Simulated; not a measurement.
A plane-wave DFT run (scalar-relativistic PAW potentials unless the input names others): input and command.

```yaml
crystal:
  lattice:
    - [6.0078705261, 0.0234816392, -0.0154949556]
    - [0.0238077353, 6.0060699577, -0.4035227391]
    - [-0.0151523367, -0.3891953235, 5.9919495616]
  atoms:
    - { symbol: H, position: [0.668278567, 0.2836647292, 0.5335181571] }
    - { symbol: H, position: [0.6923250134, 0.5547777232, 0.2484023021] }
    - { symbol: H, position: [0.2764956993, 0.5942540625, 0.5253151847] }
    - { symbol: H, position: [0.4678414832, 0.7362813993, 0.2374087805] }
    - { symbol: H, position: [0.4298798892, 0.3027287646, 0.6988735978] }
    - { symbol: Pb, position: [-0.0184981908, -0.003471152, 0.9597558264] }
    - { symbol: C, position: [0.4392988315, 0.5250386364, 0.4730773354] }
    - { symbol: Br, position: [0.0113037833, 0.4972300269, 0.9828142148] }
    - { symbol: Br, position: [-0.0060772274, 0.03161254, 0.4568988944] }
    - { symbol: Br, position: [0.4792997899, 0.004922766, 0.9648702281] }
    - { symbol: "N", position: [0.5404804275, 0.6102967222, 0.3114246501] }
    - { symbol: "N", position: [0.5193719338, 0.3626637816, 0.5761518285] }
basis:
  ecutwfc: "400 K"
kpoints:
  mp_grid: { grid: [4, 4, 4] }
hamiltonian:
  xc: pbe
  dispersion: d3bj
scf:
  occupations: { method: gaussian, width: 0.02 }
  max_iter: 60
output:
  forces: true
  eigenvalues: true
  stress: true
```

```bash
dft run input.yaml --threads 2 --pin off --max-ram 5120MiB --backend cpu --events-out ev --progress --plain --runs-dir out
```

Q: Will this input run?

A: The program refuses it, because of a cutoff in the wrong unit (basis.ecutwfc: 420 → "400 K"). With the sound run's settings it is accepted.

Abridged log:
```
Error: inconsistent input (basis.ecutwfc, kpoints): the smallest per-k basis holds n_pw = 0 plane waves (k-point 1, counted from 0 among those solved) but the deck needs at least 28 band(s) per channel, and no run solves more bands than the smallest per-k basis has plane waves; raise basis.ecutwfc until the smallest per-k basis, which caps the automatic band count, holds at least 28 plane waves
```